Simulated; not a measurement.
Runs of the program on ZrC. The structure is cubic, space group Fm-3m (No. 225). Conventional cell: a = 4.730 Å, b = 4.730 Å, c = 4.730 Å, α = 90.00°, β = 90.00°, γ = 90.00°. Zr (site symmetry m-3m) has 6 C at 2.37 Å as nearest neighbours. C (site symmetry m-3m) is surrounded by 6 Zr at 2.37 Å.

```tsv
task	level	potentials or basis	U	k mesh	cutoff (eV)	smearing	basis error allowed	mesh quality	gap on the mesh (eV)	pressure (GPa)
band structure	PBEsol	all-electron PAW datasets made for the crystal	-	10 × 10 × 10	280	fermi-dirac 0.05 eV	-	not flagged	-	-8.4
band structure	LDA	all-electron LAPW, scalar-relativistic	-	10 × 10 × 10	253	fermi-dirac 0.05 eV	0.001 eV/atom	not flagged	-	(b)
single point	PBE	all-electron LAPW, scalar-relativistic	-	5 × 5 × 5	234	fermi-dirac 0.03 eV	0.002 eV/atom	coarse	none	-2.9
density of states	PBEsol+U	all-electron LAPW, scalar-relativistic	Zr d U = 2 eV	10 × 10 × 10	254	fermi-dirac 0.05 eV	0.001 eV/atom	not flagged	none	(a)
band structure	r2SCAN	all-electron LAPW, scalar-relativistic	-	10 × 10 × 10	254	fermi-dirac 0.05 eV	0.001 eV/atom	not flagged	-	-2.6
```

Alike in all rows: no spin polarisation; cell as given.

Q: Estimate the missing entries.

A: (a) -5.7; (b) -12.4.

Caveats: some runs use coarse meshes; U is the effective U less J, on atomic orbitals that reach past the spheres (some runs); U without spin polarisation on a metal has little footing (some runs); the U is typed as a test and isn't derived for this compound (some runs).

A k mesh can miss the band edges, and the runs leave out spin-orbit coupling on Zr.

A gap of «none» marks a metal or a gap under the smearing width.

Not every run made on this cell is shown here.

Run times: 5 timed runs behind this (inputs of 2 atoms) needed 1.3 to 11 s of wall time each (median 9.5 s), on one thread of various Arm Neoverse and Intel Xeon processors. Among them: PBE single point, 1.3 s; PBEsol band structure, 8.2 s; LDA band structure, 9.5 s; r2SCAN band structure, 11 s. The times give a sense of scale, and aren't a controlled comparison. The hosts were shared, and the program was a development build.
